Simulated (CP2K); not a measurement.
MnPt3, 4 atoms in the cell. It takes space group Pm-3m (No. 221, cubic). The conventional cell has a = 3.900 Å, b = 3.900 Å, c = 3.900 Å, α = 90.00°, β = 90.00°, γ = 90.00°. Around Pt (site symmetry 4/mmm) lie 8 Pt at 2.76 Å and 4 Mn at 2.76 Å. Mn (site symmetry m-3m) is surrounded by 12 Pt at 2.76 Å. 

- Program: CP2K 2026.2
- Task: single point
- Functional: PBE
- Potentials or basis: GTH_POTENTIALS Pt GTH-PBE-q18, Mn GTH-PBE-q15; TZVP-MOLOPT-SR-GTH basis
- Density cutoff: 6803 eV
- k mesh: 7 × 7 × 7
- Occupations: fermi-dirac, width 0.05 eV
- Spin: collinear spin, ferromagnetic start
- Starting moments: [0.0, 0.0, 0.0, 5.5] μB
- SCF solver: diagonalisation with k points
- Quickstep method: GPW
- EPS_DEFAULT: 1.0E-10
- EPS_SCF: 1.0E-6
- MAX_SCF: 150
- SCF_GUESS: ATOMIC
- k points reduced by the point group: yes
- Mesh centred on Gamma: yes
- CHOLESKY: OFF
- EPS_EIGVAL: 1.0E-7
- MIXING METHOD: PULAY_MIXING
- MIXING ALPHA: 0.4
- NBUFFER: 6
- NGRIDS: 4
- Basis sets: Pt TZVP-MOLOPT-SR-GTH-q18, Mn TZVP-MOLOPT-SR-GTH-q15
- Potentials: Pt GTH-PBE-q18 of GTH_POTENTIALS, Mn GTH-PBE-q15 of GTH_POTENTIALS
- MULTIPLICITY of the start: 8
- ADDED_MOS: [26, 33]
- REL_CUTOFF (Ry): 60 Ry
- MIXING BETA (1/bohr): 1.5 1/bohr
- CUTOFF of the grids: 500 Ry

Potentials or basis: GTH_POTENTIALS Pt GTH-PBE-q18, Mn GTH-PBE-q15; TZVP-MOLOPT-SR-GTH basis.

Launch:

```sh
$ OMP_NUM_THREADS=1 cp2k.psmp -i mnpt3_scf.inp -o mnpt3_scf.out
```

Hardware: 1 thread of Arm Neoverse V2, on a shared host.

Problem. Estimate the wall time of this run.

Solution. Run time: 2.1 min on 1 thread of Arm Neoverse V2, with other jobs on the host, peak memory 0.6 GiB. Counts: scf iterations 16, k points 20, basis 140, bands 64, force evaluations 1.
